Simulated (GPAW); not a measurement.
# ZrTiN2 (P4/mmm) in GPAW: a series of runs, part 2 of 2

GPAW 26.7.0. The steps go on from the part before.

## (6) Band structure, PBEsol+U

Contents of run.py:

```python
from ase import Atoms
from ase.dft.bandgap import bandgap
from ase.io import write
from ase.units import GPa
from gpaw import GPAW, PW, setup_paths

setup_paths.insert(0, '.')

atoms = Atoms(['Zr', 'Ti', 'N', 'N'],
              cell=[[3.158743, 0.0, 0.0],
                    [0.0, 3.158743, 0.0],
                    [0.0, 0.0, 4.459663]],
              scaled_positions=[[0.0, 0.0, 0.0],
                                [0.5, 0.5, 0.5],
                                [0.5, 0.5, 0.0],
                                [0.0, 0.0, 0.5]],
              pbc=True)

calc = GPAW(mode=PW(800),
            xc='PBEsol',
            kpts={'size': (7, 7, 5), 'gamma': True},
            occupations={'name': 'fermi-dirac', 'width': 0.05},
            setups={'Ti': ':d,3.0'},
            nbands=33,
            convergence={'density': 1e-05, 'energy': 1e-05},
            maxiter=150,
            txt='gpaw.txt')
atoms.calc = calc
energy = atoms.get_potential_energy()
forces = atoms.get_forces()
stress = atoms.get_stress()
calc.write('gs.gpw')
write('result.traj', atoms)
print(f'Energy: {energy:.6f} eV')
print('Forces (eV/A):')
print(forces.round(4))
print('Stress (GPa):', (stress / GPa).round(3))
print('Fermi level:', round(calc.get_fermi_level(), 4), 'eV')
print(f'Gap: {bandgap(calc)[0]:.4f} eV, direct: {bandgap(calc, direct=True)[0]:.4f} eV')

path = atoms.cell.bandpath('GXMGZRAZ,XR,MA', npoints=80, eps=1e-4)
bs_calc = calc.fixed_density(kpts=path, symmetry='off', nbands=47,
                             convergence={'bands': 'CBM+6.0', 'eigenstates': 1e-6}, txt='bands.txt')
bs = bs_calc.band_structure()
bs.write('bs.json')
print(f'Gap on the path: {bandgap(bs_calc)[0]:.4f} eV')
```

Potentials or basis: PAW data sets generated in the run's folder for this functional, pw.

Command:

```console
> gpaw-setup -f PBEsol N Ti Zr
> OMP_NUM_THREADS=1 python run.py
```

gpaw.txt:

```text
__  _  _
 | _ |_)|_||  |
 |__||  | ||/\| - 26.7.0

Input parameters:
  mode=PW(ecut=800.0),
  convergence={'density': 1e-05, 'energy': 1e-05},
  kpts=MonkhorstPack(size=(7, 7, 5), gamma=True),
  maxiter=150,
  nbands=33,
  occupations=Occupations(name='fermi-dirac', width=0.05),
  setups={'Ti': ':d,3.0'},
  xc=XC(name='PBEsol')

Diagonalizing LCAO Hamiltonian
Converting LCAO to pw mode
   .-------.
  /|       |
 * |       |
 | |  Ti   |
 | |       |
 N .-------.
 |/   N   /
 Zr------*

Atoms  # Å, Bohr magnetons
|   | symbol |        x |        y |        z |    initial magnetic moments |
|---|--------|----------|----------|----------|-----------------------------|
| 0 |     Zr | 0.000000 | 0.000000 | 0.000000 | ( 0.0000,  0.0000,  0.0000) |
| 1 |     Ti | 1.579371 | 1.579371 | 2.229831 | ( 0.0000,  0.0000,  0.0000) |
| 2 |      N | 1.579371 | 1.579371 | 0.000000 | ( 0.0000,  0.0000,  0.0000) |
| 3 |      N | 0.000000 | 0.000000 | 2.229831 | ( 0.0000,  0.0000,  0.0000) |

Unit cell  # Å
| periodic |        x |        y |        z |  lengths |    angles |
[... 207 lines left out ...]
  Coulomb:         -27.236880
  Zero:              0.588234
  External:          0.000000
  Xc:              -32.972012
  Entropy:          -0.013309
  Spinorbit:         0.000000
  ----------------------------
  Free energy:     -37.498586
  Extrapolated:    -37.491931

dipole moment: (-19.370894, -19.370894, -27.345987)  # |e|*Ang

Fermi level: 12.289
Eigenvalues  # (at kpt = [0.000, 0.000, 0.000])
| band index |      eig [eV] | occ [0-2] |
|------------|---------------|-----------|
|          0 |       -46.484 |     2.000 |
|        ... |               |           |
|         12 |         9.015 |     2.000 |
|         13 |         9.051 |     2.000 |
|         14 |         9.831 |     2.000 |
|         15 |         9.831 |     2.000 |
|         16 |         9.896 |     2.000 |
|         17 |        11.741 |     2.000 |
[... 8 lines left out ...]
|         26 |        16.928 |     0.000 |
|         27 |        21.775 |     0.000 |
|        ... |               |           |
|         32 |        37.562 |     0.000 |

No gap
No difference between direct/indirect transitions

Forces  # eV/Ang
|        x |        y |       z |
|----------|----------|---------|
|  0.00000 |  0.00000 | 0.00000 |  # Zr   0
|  0.00000 |  0.00000 | 0.00000 |  # Ti   1
| -0.00000 |  0.00000 | 0.00000 |  # N    2
| -0.00000 | -0.00000 | 0.00000 |  # N    3

Stress tensor  # eV/Ang^3
|        x |        y |        z |
|----------|----------|----------|
| 0.055817 | 0.000000 | 0.000000 |
| 0.000000 | 0.055817 | 0.000000 |
| 0.000000 | 0.000000 | 0.066322 |

# Writing to gs.gpw (mode='')
```

bands.txt:

```text
Diagonalizing LCAO Hamiltonian
Converting LCAO to pw mode
convergence criteria:
- Maximum integral of absolute [eigenst]ate change: 1e-06 eV^2 / valence electron
maximum number of iterations: 150

SCF iterations
|iter     | |      energy | eigst |  dens |
[... 86 lines left out ...]
         [0.        , 0.5       , 0.41666667],
         [0.        , 0.5       , 0.5       ],
         [0.5       , 0.5       , 0.        ],
         [0.5       , 0.5       , 0.08333333],
         [0.5       , 0.5       , 0.16666667],
         [0.5       , 0.5       , 0.25      ],
         [0.5       , 0.5       , 0.33333333],
         [0.5       , 0.5       , 0.41666667],
         [0.5       , 0.5       , 0.5       ]])),
  maxiter=150,
  nbands=47,
  occupations=Occupations(name='fermi-dirac', width=0.05),
  setups={'Ti': ':d,3.0'},
  symmetry=Symmetry(point_group=False, time_reversal=False),
  xc=XC(name='PBEsol')
```

What came out:

```
Free energy             : -37.4986 eV
Pressure                : -9.5 GPa
Band gap along the path : none (metal or under the smearing width)
```

Stress tensor (GPa, compression positive):
```
 -8.94   0.00   0.00
  0.00  -8.94   0.00
  0.00   0.00 -10.63
```

Levels at the corners of the path, in eV from the Fermi level:
```
point  band 14  band 15  band 16  band 17  band 18  band 19  band 20  band 21
    Γ    -3.24    -2.46    -2.46    -2.39    -0.55    -0.55    -0.47     0.84
    X    -5.53    -4.80    -4.20     0.61     1.06     1.47     2.22     2.23
    M    -3.20    -3.20    -3.12    -3.12    -2.77     1.74     2.03     2.24
    Γ    -3.24    -2.46    -2.46    -2.39    -0.55    -0.55    -0.47     0.84
    Z    -3.53    -3.24    -3.24    -2.33    -1.81     1.04     1.34     1.34
    R    -5.80    -5.15    -5.13     1.36     1.55     1.64     3.38     3.49
    A    -5.37    -4.40    -4.40     0.49     0.49     1.50     1.50     2.04
    Z    -3.53    -3.24    -3.24    -2.33    -1.81     1.04     1.34     1.34
    X    -5.53    -4.80    -4.20     0.61     1.06     1.47     2.22     2.23
    R    -5.80    -5.15    -5.13     1.36     1.55     1.64     3.38     3.49
    M    -3.20    -3.20    -3.12    -3.12    -2.77     1.74     2.03     2.24
    A    -5.37    -4.40    -4.40     0.49     0.49     1.50     1.50     2.04
```

Caveat: U without spin polarisation on a metal has little footing.

## (7) Summary

| task | level | potentials or basis | U | k mesh | smearing | k mesh for the DOS | dos width | band path | band points | pressure (GPa) |
| --- | --- | --- | --- | --- | --- | --- | --- | --- | --- | --- |
| density of states | revPBE | the program's PAW data sets (release 1.2.1) made for this functional, pw | - | 8 × 8 × 6 | improved-tetrahedron-method | 12 × 12 × 9 | 0 eV | - | - | -0.6 |
| band structure | PBEsol | PAW data sets generated in the run's folder for this functional, pw | - | 7 × 7 × 5 | fermi-dirac 0.05 eV | - | - | GXMGZRAZ,XR,MA | 80 | -11.3 |
| band structure | PBEsol+U | PAW data sets generated in the run's folder for this functional, pw | Ti d U = 1 eV | 7 × 7 × 5 | fermi-dirac 0.05 eV | - | - | GXMGZRAZ,XR,MA | 80 | -10.7 |
| band structure | PBEsol+U | PAW data sets generated in the run's folder for this functional, pw | Ti d U = 2 eV | 7 × 7 × 5 | fermi-dirac 0.05 eV | - | - | GXMGZRAZ,XR,MA | 80 | -10.1 |
| band structure | PBEsol+U | PAW data sets generated in the run's folder for this functional, pw | Ti d U = 3 eV | 7 × 7 × 5 | fermi-dirac 0.05 eV | - | - | GXMGZRAZ,XR,MA | 80 | -9.5 |

Alike in all rows: no spin polarisation; cell as given; cutoff (eV) 800.

Caveats: U without spin polarisation on a metal has little footing (some runs).

Absolute energies hang on the potentials; compare differences alone.
